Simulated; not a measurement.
Density of states of LiC$_{6}$ (P6/mmm, a = 4.306 Å, b = 4.306 Å, c = 3.681 Å, α = 90.00°, β = 90.00°, γ = 120.00°), in states per eV and primitive cell, averaged over bins of 0.5 eV. The calculation used an electronic-structure code, DFT r2SCAN, scalar-relativistic, plane waves, PAW.

Cutoff 500 eV; k points 12×12×10 on the computed 7-atom cell (Γ-centred); Gaussian smearing, width 0.10 eV; no spin polarisation.

The cell is relaxed at this level. The states (both spins) are summed by tetrahedra on a 18×18×15 mesh at the self-consistent density. Energies are bin centres; the table starts no lower than −8 eV and ends at 6 eV, or lower where the solved bands end.

It is a metal at this level.

```csv
E − E_F (eV),total,C 2p,Li 2s,C 2s
-7.80,2.64,2.53,0.01,0.08
-7.30,2.11,2.03,0.01,0.06
-6.80,1.89,1.83,0.01,0.04
-6.30,1.82,1.77,0.00,0.03
-5.80,1.74,1.71,0.00,0.02
-5.30,1.76,1.74,0.00,0.01
-4.80,1.79,1.78,0.00,0.00
-4.30,1.07,1.06,0.00,0.00
-3.80,0.85,0.84,0.00,0.00
-3.30,0.49,0.49,0.00,0.00
-2.80,0.27,0.27,0.00,0.00
-2.30,0.12,0.12,0.00,0.00
-1.80,0.09,0.09,0.00,0.00
-1.30,0.21,0.21,0.00,0.00
-0.80,0.54,0.52,0.00,0.00
-0.30,1.01,0.96,0.00,0.00
0.20,1.14,1.07,0.00,0.00
0.70,0.97,0.91,0.00,0.00
1.20,0.78,0.73,0.00,0.00
1.70,0.74,0.63,0.06,0.01
2.20,0.88,0.58,0.20,0.03
2.70,0.97,0.56,0.25,0.02
3.20,1.00,0.49,0.22,0.02
3.70,0.89,0.48,0.18,0.01
4.20,0.86,0.43,0.19,0.01
4.70,0.98,0.41,0.24,0.01
5.20,1.03,0.41,0.23,0.02
5.70,1.70,0.52,0.27,0.35
```

The columns after the total are the Löwdin projections on the occupied valence shells of the potentials. The rest of the total lies in shells that are empty in the free atom, which aren't projected, and between the atoms.

Whether LiC6 exists in this form wasn't checked.

Cost: 3 timed runs behind this took 5.5 to 46 s of wall time each, on 1 to 2 threads of Arm Neoverse V2 (where recorded). For example: r2SCAN single point, 46 s on 2 threads. Launch command of the longest: `dft run input.yaml --threads 2 --pin off --max-ram 5120MiB --backend cpu --events-out ev --progress --plain --runs-dir out`. Some hosts were shared, so the times are rough. The program was a development build.
